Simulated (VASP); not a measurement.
The system is MnSe.

```
Se Mn
1.0
     0.00000    2.73429    2.73429
     2.73429    0.00000    2.73429
     2.73429    2.73429    0.00000
Se Mn
1 1
Direct
  0.50000 0.50000 0.50000
  0.00000 0.00000 0.00000
```

The cell is a database's computed one.

- Program: VASP 6.6.1
- Task: relaxation of cell and atoms
- Functional: PBEsol
- Potentials or basis: VASP PAW PBE potentials, release 64 (Se, Mn_pv)
- Cutoff: 600 eV
- k mesh: 8 × 8 × 8
- Occupations: fermi-dirac, width 0.05 eV
- Spin: collinear spin, ferromagnetic start
- Starting moments: [0.0, 4.0] μB

At the start: pressure -6.1 GPa; volume 20.44 Å³/atom.

Problem. How do energy, volume and symmetry change on relaxing?

Solution. Over 17 steps the energy falls by 41.4 meV/atom and the volume is 18.39 Å³/atom (-10.0 %); space group Fm-3m (No. 225, to 0.05 Å); moment 4.53 μB per cell.

Step by step:
```tsv
step	energy change (eV)	largest force (eV/Å)	pressure (GPa)	volume (Å³)
1	0.0000	0.0000	-6.13	40.89
2	-0.0822	0.0000	0.50	36.43
3	-0.0827	0.0000	0.06	36.72
4	-0.0827	0.0000	-0.06	36.80
5	-0.0827	0.0000	-0.06	36.80
6	-0.0827	0.0000	-0.07	36.80
7	-0.0827	0.0000	-0.07	36.80
8	-0.0827	0.0000	-0.07	36.80
9	-0.0827	0.0000	-0.07	36.80
10	-0.0827	0.0000	-0.07	36.80
11	-0.0827	0.0000	-0.07	36.80
12	-0.0827	0.0000	-0.06	36.80
13	-0.0827	0.0000	-0.06	36.80
14	-0.0827	0.0000	-0.07	36.80
15	-0.0827	0.0000	-0.07	36.80
16	-0.0827	0.0000	-0.07	36.79
17	-0.0827	0.0000	-0.04	36.79
```

Final structure:
```
Se Mn
1.0
     0.00000    2.63969    2.63969
     2.63969    0.00000    2.63969
     2.63969    2.63969    0.00000
Se Mn
1 1
Direct
  0.50000 0.50000 0.50000
  0.00000 0.00000 0.00000
```

Caveat: the PAW data sets were made with another functional, which shifts forces and pressure a little; a cell with one magnetic atom can't hold antiferromagnetic order, which such compounds often take.

The PBEsol cell relaxation behind this (2 atoms in its input) took 2.2 min of wall time on one MPI rank of Intel Xeon Platinum 8488C (Sapphire Rapids). Launch command: `mpirun -np 1 vasp_std > vasp.out`. The host was shared with other jobs, which can slow a run.
